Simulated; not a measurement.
Runs of the program on YN. It takes space group F-43m (No. 216, cubic). Conventional cell: a = 5.296 Å, b = 5.296 Å, c = 5.296 Å, α = 90.00°, β = 90.00°, γ = 90.00°. Around Y (site symmetry -43m) lie 4 N at 2.29 Å. N (site symmetry -43m) is surrounded by 4 Y at 2.29 Å. The cell comes from a database or a generator and needn't be the stable form of this composition.

```tsv
level	gap on the mesh (eV)	pressure (GPa)
PBEsol	2.00	-4.4
LDA	2.02	(b)
r2SCAN	2.54	-1.9
PBE	(a)	-1.1
```

Alike in all rows: task band structure; potentials or basis all-electron LAPW, scalar-relativistic; no spin polarisation; cell as given; k mesh 9 × 9 × 9; cutoff (eV) 274; smearing fermi-dirac 0.05 eV; basis error allowed 0.001 eV/atom.

Fill in the values left out.

(a) 2.10; (b) -7.1.

A k mesh can miss the band edges, and the runs leave out spin-orbit coupling on Y.

Run times: 4 timed runs behind this (inputs of 2 atoms) needed 9.1 to 11 s of wall time each, on one thread of Intel Xeon 6975P-C (Granite Rapids). The hosts were shared with other jobs. The program was a development build.
